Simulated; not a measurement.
Write the native input for the program that does the following.

- Task: band structure
- Functional: HSEsol
- Potentials or basis: built-in PAW
- Cutoff: 420 eV (not typed: the program's choice for these potentials)
- k mesh: 6 × 6 × 6
- Occupations: fermi-dirac, width 0.05 eV
- Spin: no spin polarisation
- Path: [["G", "L", "B1"], ["B", "Z", "G", "X"], ["Q", "F", "P1", "Z"], ["L", "P"]]
- Points for each segment of the path: 4

The system is PdPt.

```
Pt Pd
1.0
     1.38340    0.79871    4.56037
    -1.38340    0.79871    4.56037
     0.00000   -1.59741    4.56037
Pt Pd
1 1
Direct
  0.50000 0.50000 0.50000
  0.00000 0.00000 0.00000
```

The cell comes from a database or a generator and needn't be the stable form of this composition.

The input as run:

input

```
crystal:
  lattice:
    - [1.3834012978, 0.7987071117, 4.5603668681]
    - [-1.3834012978, 0.7987071117, 4.5603668681]
    - [0.0, -1.5974142234, 4.5603668681]
  atoms:
    - { symbol: Pt, position: [0.5, 0.5, 0.5] }
    - { symbol: Pd, position: [0.0, 0.0, 0.0] }
hamiltonian:
  xc:
    exchange: hjs_pbesol
    correlation: pbesol
    exx: { coeff: 0.25, omega: 0.207 }
  pseudopotentials: { kind: paw }
kpoints:
  mp_grid: { grid: [6, 6, 6] }
  band_path:
    path:
      - [[0.0, 0.0, 0.0], [0.5, 0.0, 0.0], [0.5, 0.1871162414, -0.1871162414]]
      - [[0.8128837586, 0.5, 0.1871162414], [0.5, 0.5, 0.5], [0.0, 0.0, 0.0], [0.3435581207, 0.0, -0.3435581207]]
      - [[0.6564418793, 0.3435581207, 0.0], [0.5, 0.5, 0.0], [0.6564418793, 0.6564418793, 0.1871162414], [0.5, 0.5, 0.5]]
      - [[0.5, 0.0, 0.0], [0.8128837586, 0.3435581207, 0.3435581207]]
    npoints: 4
scf:
  occupations: { method: fermi_dirac, width: 0.05 }
  n_extra_bands: 6
output:
  forces: true
  stress: true
  eigenvalues: true
  fatbands: false
```

It gave:

```yaml
Pressure: -9.9 GPa
Band_gap_on_the_k_mesh: none (metal or under the smearing width)
```

Caveat: the k mesh is coarse (spacing up to 0.44 Å⁻¹), so the values aren't converged, least of all with exact exchange; spin-orbit coupling is left out, which moves the levels of the heavy elements; the PAW data sets come from PBE, with cores solved anew for the run's functional, which leaves a small shift of forces and pressure; the thresholds are loose for stress.

Run time: 56 s on 1 × NVIDIA H100 80GB HBM3 with 2 threads of AMD EPYC 7R13 Processor (Zen 3), with other jobs on the host, peak memory 2.3 GiB.
